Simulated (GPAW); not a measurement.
A run of GPAW 26.7.0 is set up as follows.

File run.py:

```python
import numpy as np
from ase import Atoms
from ase.dft.bandgap import bandgap
from ase.io import write
from gpaw import GPAW, PW
from gpaw.response.df import DielectricFunction

atoms = Atoms(['W', 'O', 'O', 'O'],
              cell=[[3.80620475, 0.0, 0.0],
                    [0.0, 3.80620475, 0.0],
                    [0.0, 0.0, 3.80620475]],
              scaled_positions=[[0.0, 0.0, 0.0],
                                [0.5, 0.0, 0.0],
                                [0.0, 0.5, 0.0],
                                [0.0, 0.0, 0.5]],
              pbc=True)

calc = GPAW(mode=PW(600),
            xc='PBE',
            kpts={'size': (6, 6, 6), 'gamma': True},
            occupations={'name': 'fermi-dirac', 'width': 0.001},
            setups={'W': ':d,2.0'},
            nbands=30,
            convergence={'density': 1e-06},
            maxiter=150,
            txt='gpaw.txt')
atoms.calc = calc
energy = atoms.get_potential_energy()
calc.write('gs.gpw')
write('result.traj', atoms)
print(f'Energy: {energy:.6f} eV')
print('Fermi level:', round(calc.get_fermi_level(), 4), 'eV')
print(f'Gap: {bandgap(calc)[0]:.4f} eV, direct: {bandgap(calc, direct=True)[0]:.4f} eV')

for size in [(11, 11, 11)]:
    name = 'x'.join(str(n) for n in size)
    dense = calc.fixed_density(kpts={'size': size, 'gamma': True},
                               nbands=62, convergence={'bands': 56, 'eigenstates': 1e-7},
                               update_fermi_level=True, txt=f'dense-{name}.txt')
    dense.write(f'{name}.gpw', mode='all')
    df = DielectricFunction(f'{name}.gpw', frequencies=np.array([0.0]), hilbert=False, eta=0.001,
                            ecut=80, nbands=56, intraband=False, txt=f'df-{name}.txt')
    for xc in ['RPA']:
        for direction in ['x', 'y', 'z', [0, 1, 1], [1, 0, 1], [1, 1, 0]]:
            e0, e = df.get_macroscopic_dielectric_constant(xc=xc, direction=direction)
            print(f'{name} {xc} {direction}: {e0:.4f} without, {e:.4f} with local fields')
```

Potentials or basis: GPAW PAW data sets (gpaw-data 1.2.1), pw.

Launch:

```sh
$ OMP_NUM_THREADS=1 python run.py
```

**Question.** Predict the electronic dielectric tensor (diagonal).

**Answer.** 7.10.

**Question.** What does it give for the band gap on the k mesh?

**Answer.** 0.80 eV, indirect (least direct gap 1.87 eV).

Electronic dielectric tensor:
```
7.10 0.00 0.00
0.00 7.10 0.00
0.00 0.00 7.10
```

Caveat: the long-wavelength limit can be off by several per cent where d states take part; response on these states lacks terms of the Hamiltonian; spin-orbit coupling is left out, which moves the levels of the heavy elements; an odd mesh through Γ misses points on the zone boundary, where band edges often lie.

Timing: a run of the GPAW calculation behind this (4 atoms in its input) took 1.9 min of wall time on one thread of Intel Xeon Platinum 8581C (Emerald Rapids). The host was shared, so the time is rough.
